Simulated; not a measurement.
## AlCu (Pm-3m), a vibration from a frozen displacement

Level of theory: DFT r2SCAN, scalar-relativistic, plane waves, PAW. Cutoff 500 eV, Γ-centred 16×16×16 k-points, Gaussian smearing of 0.15 eV. No spin polarisation. Energies are free energies at this smearing, counted from the undisturbed cell; pressure is positive in compression.

The starting cell (as given, not relaxed at this level; it stands at -4.9 GPa, and it needn't be the usual structure):

```
CELL_PARAMETERS angstrom
2.99751 0.00000 0.00000
0.00000 2.99751 0.00000
0.00000 0.00000 2.99751
ATOMIC_POSITIONS crystal
Al 0.00000 0.00000 0.00000
Cu 0.50000 0.50000 0.50000
```

Every Cu atom is moved by x along the Cartesian unit vector (-0.577, -0.577, -0.577); the cell and all other atoms stay fixed. The cell's volume is 26.93 Å³; the moved atoms weigh 63.546 u together and the others 26.982 u. Some rows repeat others by symmetry and weren't run.

| x (Å) | ΔE (meV/cell) | total force on the moved atoms along the move (eV/Å) | pressure (GPa) |
| --- | --- | --- | --- |
| -0.3000 | 199.51 | 1.4695 | -0.5917 |
| -0.2625 | 149.04 | 1.2270 | -1.6372 |
| -0.2250 | 107.18 | 1.0093 | -2.5252 |
| -0.1875 | 73.09 | 0.8118 | -3.2634 |
| -0.1500 | 46.09 | 0.6308 | -3.8591 |
| -0.1125 | 25.63 | 0.4625 | -4.3182 |
| -0.0750 | 11.29 | 0.3033 | -4.6441 |
| -0.0375 | 2.81 | 0.1502 | -4.8390 |
| 0.0000 | 0.00 | 0.0000 | -4.9041 |
| 0.0375 | 2.81 | -0.1502 | -4.8390 |
| 0.0750 | 11.29 | -0.3033 | -4.6441 |
| 0.1125 | 25.63 | -0.4625 | -4.3182 |
| 0.1500 | 46.09 | -0.6308 | -3.8591 |
| 0.1875 | 73.09 | -0.8118 | -3.2634 |
| 0.2250 | 107.18 | -1.0093 | -2.5252 |
| 0.2625 | 149.04 | -1.2270 | -1.6372 |
| 0.3000 | 199.51 | -1.4695 | -0.5917 |

Task: What frequency belongs to this motion?

Result: The force constant is k = −dF/dx = 4.005 eV/Å², from the parabola through x = -0.0375, 0 and 0.0375. In every cell the moved atoms swing against the rest, so the mass is μ = m₁m₂/(m₁ + m₂) = 18.940 u, and ν̃ = 521.5 cm⁻¹ × √(|k|/μ) = 240 cm⁻¹, at this cell's pressure of -4.9 GPa. To first order in x, and within 1 %, the force on every atom lies along the move and, within each of the two groups, in proportion to the atom's mass, so this is itself a mode at the zone centre of this cell.

Task: How far does the harmonic law reach?

Result: At x = -0.300 Å, kx²/2 = 180.20 meV against the computed 199.51 meV (+10.7 %): the well stiffens in this direction at large amplitude.

Task: The pressure changes with x². What does that say about the frequency under compression?

Result: With E = k(V)x²/2, k ∝ V^(−2γ) and x scaling with the cell as V^(1/3), P − P0 = −∂E/∂V = (2γ − 2/3) ΔE/V. At x = 0.0750 Å, V(P − P0) = 26.93 × 0.26001 / 160.2 eV = 43.71 meV and ΔE = 11.29 meV, so γ = 1/3 + V(P − P0)/(2ΔE) = 2.27. This is the Grüneisen parameter of the motion under uniform scaling of the cell: shrinking the cell evenly by 1 % in volume raises the frequency by about 2.27 %.

In a metal these slopes depend on the k mesh and the smearing.

The Cu sublattice sits in a stable, single well against Al, with no sign of an off-centre instability along this direction. Inversion symmetry removes the cubic term, so the leading anharmonicity is quartic. Its hardening probably reflects short-range repulsion: a move along the body diagonal drives each Cu towards one Al neighbour, and the steepening repulsion outweighs the softening of the contact left behind. The same repulsion would explain the positive Grüneisen parameter, which means that exciting this mode favours expansion. Since the starting cell is under tension, its frequency should lie below that at the relaxed volume.

Cubic symmetry makes the zone-centre optical mode threefold degenerate, and metallic screening removes the long-range field that would split it in a polar insulator. The harmonic frequency therefore holds for any direction of the move, whereas the quartic stiffening may differ along other axes. A restoring force in this mode doesn't establish the dynamical stability of the CsCl-type lattice, which also depends on shear and on modes away from the zone centre.

Run times: 9 of the runs behind this (r2SCAN single point; inputs of 2 atoms) needed 22 to 32 s of wall time each (median 29 s), on one thread of AMD EPYC (Zen 3) or Arm Neoverse V2. Launch command: `dft run input.yaml --threads 1 --pin off --max-ram 2560MiB --backend cpu --events-out ev --progress --plain --runs-dir out`. The hosts were shared, so the times are rough. The program was a development build.
